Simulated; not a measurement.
**TmSb: density of states with PBEsol+U**

TmSb:

```
Tm Sb
1.0
     0.00000    3.05270    3.05270
     3.05270    0.00000    3.05270
     3.05270    3.05270    0.00000
Tm Sb
1 1
Direct
  0.50000 0.50000 0.50000
  0.00000 0.00000 0.00000
```

- Program: an electronic-structure code
- Task: density of states
- Functional: PBEsol
- Potentials or basis: all-electron LAPW, scalar-relativistic
- Cutoff: 218 eV (chosen from the basis error)
- Basis error allowed: 0.001 eV/atom
- k mesh: 8 × 8 × 8
- Occupations: fermi-dirac, width 0.05 eV
- Spin: collinear spin, ferromagnetic start
- Starting moments: [2.0, 0.0] μB
- Hubbard terms: Tm f U = 8 eV

```
Pressure               : 3.1 GPa
Band gap on the k mesh : none (metal or under the smearing width)
Net moment             : 1.06 μB per cell
Absolute moment        : 1.08 μB per cell
Site moments           : Tm +1.04; Sb +0.01 μB
```

Levels at points of the mesh, in eV from the Fermi level:
Spin up:
| k point | band 27 | band 28 | band 29 | band 30 | band 31 | band 32 |
| --- | --- | --- | --- | --- | --- | --- |
| (0.00, 0.00, 0.00) | 1.87 | 1.87 | 1.87 | 3.06 | 3.06 | 3.06 |
| (0.00, 0.00, -0.50) | -2.02 | -0.58 | -0.58 | 4.60 | 5.39 | 5.62 |
| (0.00, -0.50, -0.50) | -1.97 | 0.36 | 0.36 | 1.07 | 3.73 | 5.34 |
Spin down:
| k point | band 26 | band 27 | band 28 | band 29 | band 30 | band 31 |
| --- | --- | --- | --- | --- | --- | --- |
| (0.00, 0.00, 0.00) | 1.95 | 1.95 | 1.95 | 3.15 | 3.15 | 3.15 |
| (0.00, 0.00, -0.50) | -1.22 | -0.57 | -0.57 | 4.65 | 5.52 | 5.76 |
| (0.00, -0.50, -0.50) | -1.23 | 0.44 | 0.44 | 1.13 | 3.79 | 5.35 |

States per cell in windows of 0.5 eV (zero at the Fermi level; states under -8 eV left out):
```tsv
from (eV)	up	down
-8.0	0.55	0.57
-7.5	0.00	0.00
-7.0	0.00	0.00
-6.5	0.00	0.00
-6.0	0.00	0.00
-5.5	0.00	0.00
-5.0	0.00	0.00
-4.5	0.00	0.00
-4.0	0.00	0.00
-3.5	1.07	0.06
-3.0	0.42	0.28
-2.5	4.55	0.50
-2.0	1.79	3.14
-1.5	0.33	2.99
-1.0	0.44	0.56
-0.5	0.89	0.89
0.0	0.35	0.40
0.5	0.11	0.13
1.0	0.04	0.05
1.5	0.04	0.04
2.0	0.09	0.08
2.5	0.15	0.14
3.0	0.25	0.23
3.5	0.33	0.31
4.0	0.37	0.39
4.5	0.57	0.51
5.0	0.75	0.75
5.5	0.73	0.75
6.0	0.54	0.47
6.5	0.85	1.87
7.0	0.43	0.53
7.5	0.53	0.48
```

Run time: 2.5 min on 2 threads of Arm Neoverse V2, on a shared host, peak memory 0.52 GiB.

Caveat: the magnetic state may not be the lowest; an open f shell can end in a state above the lowest; the magnetic or orbital state may not be the lowest; the program listed the state as in doubt; U is the effective U less J, on atomic orbitals that reach past the spheres; spin-orbit coupling is left out, which moves the levels of the heavy elements. The state reached can hang on the start; a lower one may exist.
